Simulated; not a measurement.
Computed with an electronic-structure code, DFT PBE, scalar-relativistic, plane waves, PAW. All cells share a 420 eV cutoff and Γ-centred k meshes spaced at most about 0.3 Å⁻¹ (about 0.25 or finer for metals, 2π included). No spin polarisation.

Temperature and zero-point effects are left out.

Two forms of InSb were relaxed alike.

A.

Space group Cmcm (No. 63). a = 6.102 Å, b = 6.254 Å, c = 18.445 Å, α = 90.00°, β = 90.00°, γ = 90.00°
```
atom  site  symmetry       x       y       z
  In    4c       m2m  0.5000  0.4304  0.2500
  In    8f       m..  0.5000  0.0692  0.4090
  Sb    4c       m2m  0.5000  0.9337  0.2500
  Sb    8f       m..  0.5000  0.5681  0.4247
```

B.

Space group Cmcm (No. 63). a = 6.097 Å, b = 6.633 Å, c = 5.631 Å, α = 90.00°, β = 90.00°, γ = 90.00°
```json
{"atom": "In", "site": "4c", "symmetry": "m2m", "x": "0.5000", "y": "0.1400", "z": "0.2500"}
{"atom": "Sb", "site": "4c", "symmetry": "m2m", "x": "0.5000", "y": "0.6684", "z": "0.2500"}
```

Question: Which form is favoured at zero pressure, and by what margin per atom?

Answer: A is lower, by 18 meV/atom. A has space group Cmcm (No. 63), 29.3 Å³/atom and no gap on its mesh; B has space group Cmcm (No. 63), 28.5 Å³/atom and no gap. Counting Sb atoms around In (those within 1.25 times the shortest such distance or 1.15 times the sum of covalent radii; a plus sign parts nearer from farther groups; a slash parts the counts of unlike sites), A has In 5+1/6 and B has In 5+1. A holds Sb–Sb pairs (shortest 2.91 Å); in B the shortest Sb–Sb distance is 3.59 Å. The lower one is the more open, so pressure narrows the difference. Origin: A and B, each reached from a Materials Project cell. The lowest form computed isn't among them: it has the zinc blende type, space group F-43m (No. 216), 36.5 Å³/atom, is reached from a cell as deposited in COD and lies 119 meV/atom below the best shown.

For metals, differences of a few meV/atom aren't resolved. Spin–orbit coupling, which can matter for Sb, is left out. Some structure types and database cells were kept out of the candidates from the start, so a known form may be missing.
